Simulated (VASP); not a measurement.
TlF:

```
Tl F
1.0
     0.00000    2.74750    3.04000
     2.59000    0.00000    3.04000
     2.59000    2.74750    0.00000
Tl F
1 1
Direct
  0.00000 0.00000 0.00000
  0.50000 0.50000 0.50000
```

- Program: VASP 6.6.1
- Task: relaxation of cell and atoms
- Functional: BLYP
- Dispersion: D4
- Potentials or basis: VASP PAW PBE potentials, release 64 (Tl_d, F)
- Cutoff: 600 eV
- k mesh: 8 × 8 × 8
- Occupations: fermi-dirac, width 0.05 eV
- Spin: no spin polarisation

At the start: pressure 12.7 GPa; volume 21.63 Å³/atom.

**Question.** Where does the relaxation end?

**Answer.** Over 23 steps the energy falls by 251.2 meV/atom and the volume is 23.57 Å³/atom (+8.9 %); space group Fm-3m (No. 225, to 0.05 Å).

Step by step:
| step | energy change (eV) | largest force (eV/Å) | pressure (GPa) | volume (Å³) |
| --- | --- | --- | --- | --- |
| 1 | 0.0000 | 0.0000 | 12.67 | 43.27 |
| 2 | -0.3469 | 0.0000 | -4.82 | 54.75 |
| 3 | -0.4162 | 0.0000 | -3.00 | 51.57 |
| 4 | -0.4371 | 0.0000 | -2.90 | 50.22 |
| 5 | -0.3197 | 0.0000 | 26.09 | 46.67 |
| 6 | -0.4409 | 0.0000 | -2.83 | 49.95 |
| 7 | -0.4529 | 0.0000 | 0.07 | 48.29 |
| 8 | -0.4528 | 0.0000 | -1.73 | 48.86 |
| 9 | -0.4538 | 0.0000 | -1.19 | 48.62 |
| 10 | -0.4538 | 0.0000 | -0.83 | 48.51 |
| 11 | -0.4772 | 0.0000 | -0.58 | 47.87 |
| 12 | -0.4929 | 0.0000 | 5.10 | 46.53 |
| 13 | -0.4951 | 0.0000 | 1.18 | 47.07 |
| 14 | -0.4963 | 0.0000 | 2.14 | 46.88 |
| 15 | -0.5009 | 0.0000 | -1.12 | 47.46 |
| 16 | -0.5013 | 0.0000 | -0.57 | 47.30 |
| 17 | -0.5021 | 0.0000 | -0.27 | 47.21 |
| 18 | -0.5022 | 0.0000 | -0.06 | 47.16 |
| 19 | -0.5022 | 0.0000 | -0.03 | 47.15 |
| 20 | -0.5022 | 0.0000 | 0.02 | 47.14 |
| 21 | -0.5022 | 0.0000 | 0.00 | 47.15 |
| 22 | -0.5023 | 0.0000 | 0.01 | 47.14 |
| 23 | -0.5023 | 0.0000 | 0.03 | 47.14 |

Final structure:
```yaml
crystal:
  lattice:
    - [0.00000, 2.86576, 2.86951]
    - [2.86609, 0.00000, 2.86951]
    - [2.86609, 2.86576, 0.00000]
  atoms:
    - { symbol: Tl, position: [0.00000, 0.00000, 0.00000] }
    - { symbol: F, position: [0.50000, 0.50000, 0.50000] }
```

Caveat: the PAW data sets were made with another functional, which shifts forces and pressure a little.

Timing: the BLYP+D4 cell relaxation behind this (2 atoms in its input) took 7.3 min (wall time) on one MPI rank of Intel Xeon 6975P-C (Granite Rapids). The command was `mpirun -np 1 vasp_std > vasp.out`. The host was shared, so the time is rough.
